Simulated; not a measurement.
## Structure relaxation of VSe2

All numbers below come from an electronic-structure code, DFT PBE, scalar-relativistic, plane waves, PAW. Cutoff 420 eV, Γ-centred k mesh, Gaussian smearing, collinear spin, first started from parallel moments.

The start is a database structure of VSe2, space group P-3m1 (No. 164).

```
CELL_PARAMETERS angstrom
3.35500 0.00000 0.00000
-1.67750 2.90552 0.00000
0.00000 0.00000 6.13400
ATOMIC_POSITIONS crystal
V 0.00000 0.00000 0.00000
Se 0.33333 0.66667 0.25000
Se 0.66667 0.33333 0.75000
```

Steps on the 18×18×8 mesh (3 atoms). 7 of 11 steps are shown, and the free energy counts from the last. Trial steps that were taken back and renewals of the plane-wave basis can be among the rows.

```csv
step,ΔF (meV/atom),V (Å³/atom),P (GPa),largest force component (eV/Å)
1,15.5,19.93,2.75,0.353
2,4.8,20.77,0.12,0.070
3,2.7,21.66,-0.03,0.063
4,1.8,21.79,-0.02,0.003
6,0.6,21.86,0.10,0.000
7,0.3,22.14,0.14,0.010
11,0.0,22.80,0.00,0.002
```

A final relaxation ran on a 18×18×8 mesh. The relaxed crystal, P-3m1 (No. 164):

```
V Se
1.0
     3.34388    0.00000    0.00000
    -1.67194    2.89588    0.00000
     0.00000    0.00000    7.06338
V Se
1 2
Direct
  0.00000 0.00000 0.00000
  0.33333 0.66667 0.22312
  0.66667 0.33333 0.77688
```

```
Volume per atom          : 22.8 Å³
Density                  : 5.1 g/cm³
Energy over the elements : -0.70 eV/atom
Gap on the 18×18×8 mesh  : 0 eV (a metal)
Net moment per atom      : 0.20 μB
Largest site moment      : 0.60 μB
```

The zero of energy is the elements' standard structures at the same level; no fitted shifts are applied.

The final run used a 18×18×8 mesh on its 3-atom cell and 0.10 eV smearing. For metals, differences of a few meV/atom aren't resolved. No dispersion correction is applied, so the spacing between layers, chains or molecules is poorly fixed, and with it the volume and density.

A structure relaxed within its symmetry needn't be a true minimum.

Cost: 3 runs of about 19 core-minutes in all, on Intel Xeon Platinum 8259CL (Skylake/Cascade Lake) (shared hosts).